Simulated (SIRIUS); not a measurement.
Crystal: AgI.

```xyz
2
Lattice="0.0000 3.0845 3.0845 3.0845 0.0000 3.0845 3.0845 3.0845 0.0000" Properties=species:S:1:pos:R:3 pbc="T T T"
I     3.0845    3.0845    3.0845
Ag    0.0000    0.0000    0.0000
```

Measurements of this composition are mostly on another form, of space group No. 229.

Base run:

* Program: SIRIUS 7.12.0
* Functional: PBEsol
* Potentials or basis: PseudoDojo 0.4.1 PBE standard (scalar relativistic)
* Cutoff: 1127 eV
* Density cutoff: 4507 eV
* k mesh: 7 × 7 × 7
* Occupations: fermi-dirac, width 0.05 eV
* Spin: no spin polarisation

Its results: band gap on the k mesh 0.83 eV; pressure -3.2 GPa.

Task: The run is repeated on the same cell with these changes: functional from PBEsol to LDA; libxc names from ["XC_GGA_X_PBE_SOL", "XC_GGA_C_PBE_SOL"] to ["XC_LDA_X", "XC_LDA_C_PW"]. What comes out?

Result: Band gap on the k mesh 0.67 eV; pressure -5.0 GPa.

Caveats: the potentials were made for another functional, which shifts forces and pressure; spin-orbit coupling is left out, which moves the levels of the heavy elements; an odd mesh through Γ misses points on the zone boundary, where band edges often lie.

Wall times with 2 atoms in the input: PBEsol single point, 15 s; LDA single point, 17 s. They ran on one thread of AMD EPYC 9R45 (Zen 5). This isn't a like-for-like benchmark. The hosts were shared with other jobs.
